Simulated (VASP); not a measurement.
NbH2:

```
CELL_PARAMETERS angstrom
0.08153 -2.24281 -1.89438
-2.16427 0.19203 -2.00488
2.51212 2.92216 -4.54965
ATOMIC_POSITIONS crystal
Nb 0.49892 0.49787 0.49984
Nb 0.99826 0.00325 0.00177
H 0.12648 0.12357 0.62333
H 0.62118 0.63036 0.12370
H 0.37974 0.37623 0.87515
H 0.87542 0.86872 0.37621
```

The cell isn't the ideal one: cell sheared at random, sigma 0.1, atoms nudged by 0.01 Å.

- Program: VASP 6.6.1
- Task: relaxation of the atoms
- Functional: LDA
- Potentials or basis: VASP PAW LDA potentials, release 64 (Nb_sv, H)
- Cutoff: 520 eV
- k mesh: 10 × 10 × 5
- Occupations: gaussian, width 0.05 eV
- Spin: no spin polarisation

At the start: pressure 2.5 GPa; volume 7.78 Å³/atom.

Q: Where does the relaxation end?

A: Over 11 steps the energy falls by 63.4 meV/atom; space group P-1 (No. 2, to 0.05 Å).

The path:
```tsv
step	energy change (eV)	largest force (eV/Å)	pressure (GPa)
1	0.0000	1.1833	2.46
2	-0.2002	0.7521	-0.12
3	-0.3540	0.3204	-4.10
4	-0.3544	0.3154	-3.99
5	-0.3706	0.1862	-4.34
6	-0.3769	0.1228	-4.66
7	-0.3799	0.0481	-4.63
8	-0.3801	0.0356	-4.62
9	-0.3805	0.0150	-4.56
10	-0.3805	0.0120	-4.52
11	-0.3806	0.0076	-4.51
```

Final structure:
```yaml
crystal:
  lattice:
    - [0.08153, -2.24281, -1.89438]
    - [-2.16427, 0.19203, -2.00488]
    - [2.51212, 2.92216, -4.54965]
  atoms:
    - { symbol: Nb, position: [0.50090, 0.49791, 0.49945] }
    - { symbol: Nb, position: [0.99910, 0.00215, 0.00055] }
    - { symbol: H, position: [0.11731, 0.08285, 0.64928] }
    - { symbol: H, position: [0.61601, 0.58602, 0.14934] }
    - { symbol: H, position: [0.38274, 0.41714, 0.85072] }
    - { symbol: H, position: [0.88395, 0.91394, 0.35066] }
```

The LDA relaxation behind this (6 atoms in its input) took 19 min of wall time on one MPI rank of Intel Xeon Platinum 8375C (Ice Lake). Launch command: `mpirun -np 1 vasp_std > vasp.out`. The host was shared, so the time is rough.
